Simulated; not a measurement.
A run of the program is set up as follows.

input.yaml

```yaml
crystal:
  lattice:
    - [3.63966418, 0.0, 0.0]
    - [-1.81983209, 3.1520416411, 0.0]
    - [0.0, 0.0, 6.05556247]
  atoms:
    - { symbol: Hf, position: [0.0, 0.0, 0.0] }
    - { symbol: S, position: [0.3333333333, 0.6666666667, 0.23604795] }
    - { symbol: S, position: [0.6666666667, 0.3333333333, 0.76395205] }
hamiltonian:
  xc: r2scan
  pseudopotentials: { kind: paw }
kpoints:
  mp_grid: { grid: [8, 8, 5] }
  band_path:
    path:
      - [[0.0, 0.0, 0.0], [0.5, 0.0, 0.0], [0.3333333333, 0.3333333333, 0.0], [0.0, 0.0, 0.0], [0.0, 0.0, 0.5], [0.5, 0.0, 0.5], [0.3333333333, 0.3333333333, 0.5], [0.0, 0.0, 0.5]]
      - [[0.5, 0.0, 0.5], [0.5, 0.0, 0.0]]
      - [[0.3333333333, 0.3333333333, 0.0], [0.3333333333, 0.3333333333, 0.5]]
    npoints: 14
scf:
  occupations: { method: fermi_dirac, width: 0.05 }
  n_extra_bands: 7
output:
  forces: true
  stress: true
  eigenvalues: true
  fatbands: false
```

Potentials or basis: built-in PAW.

Launch:

```bash
$ dft run input.yaml --threads 2 --pin off --max-ram 5632MiB --backend cpu --events-out ev --progress --plain --runs-dir out
```

**Question.** Estimate the largest force.

**Answer.** 0.071 eV/Å.

**Question.** Estimate the band gap along the path.

**Answer.** 1.50 eV, indirect (least direct gap 2.32 eV).

**Question.** Estimate the band gap on the k mesh.

**Answer.** 1.52 eV, indirect (least direct gap 2.27 eV).

Levels at the corners of the path, in eV from the valence-band top:
```csv
point,band 15,band 16,band 17,band 18,band 19,band 20,band 21,band 22,band 23,band 24
Γ,-2.88,-2.88,-0.06,-0.06,-0.06,2.34,2.34,3.09,5.92,5.92
M,-2.95,-2.56,-2.43,-1.81,-1.31,1.65,4.44,4.49,6.81,6.82
K,-3.55,-3.55,-2.09,-2.09,-1.70,2.98,4.12,4.12,6.07,6.07
Γ,-2.88,-2.88,-0.06,-0.06,-0.06,2.34,2.34,3.09,5.92,5.92
A,-2.86,-2.86,-1.63,-0.15,-0.15,2.31,2.31,3.40,6.24,6.24
L,-3.42,-2.67,-2.33,-1.13,-0.94,1.50,4.43,4.54,6.33,6.38
H,-3.70,-3.70,-2.11,-1.83,-1.83,3.16,3.84,3.84,6.56,6.56
A,-2.86,-2.86,-1.63,-0.15,-0.15,2.31,2.31,3.40,6.24,6.24
L,-3.42,-2.67,-2.33,-1.13,-0.94,1.50,4.43,4.54,6.33,6.38
M,-2.95,-2.56,-2.43,-1.81,-1.31,1.65,4.44,4.49,6.81,6.82
K,-3.55,-3.55,-2.09,-2.09,-1.70,2.98,4.12,4.12,6.07,6.07
H,-3.70,-3.70,-2.11,-1.83,-1.83,3.16,3.84,3.84,6.56,6.56
```

Caveat: spin-orbit coupling is left out, which moves the levels of the heavy elements; the PAW data sets come from PBE, with cores solved anew for the run's functional, which leaves a small shift of forces and pressure.

**Measured values to compare with.**

From “Stress-Tuned Optical Transitions in Layered 1T-MX2 (M= Hf, Zr, Sn; X= S, Se) Crystals”, 2022, arxiv:2210.12074, for a bulk crystal of HfS2: band gap 1.96 eV (indirect).

Measured gap of HfS2: 1.96 eV (indirect; quoted in “Stress-Tuned Optical Transitions in Layered 1T-MX2 (M= Hf, Zr, Sn; X= S, Se) Crystals”, 2022, arxiv:2210.12074). This calculation gives 1.50 eV (-0.46 eV). Spin-orbit coupling on Hf is left out. The value is that of r2SCAN, without temperature or zero-point motion. The cell is a database's relaxed one, not the measured one, which moves gaps too.

Time and hardware: the r2SCAN band structure behind this (3 atoms in its input) needed 30 s of wall time on 2 threads of Intel Xeon at 2.5 GHz (Skylake/Cascade Lake), with a peak memory of 0.56 GiB. The host was shared, and the program was a development build.
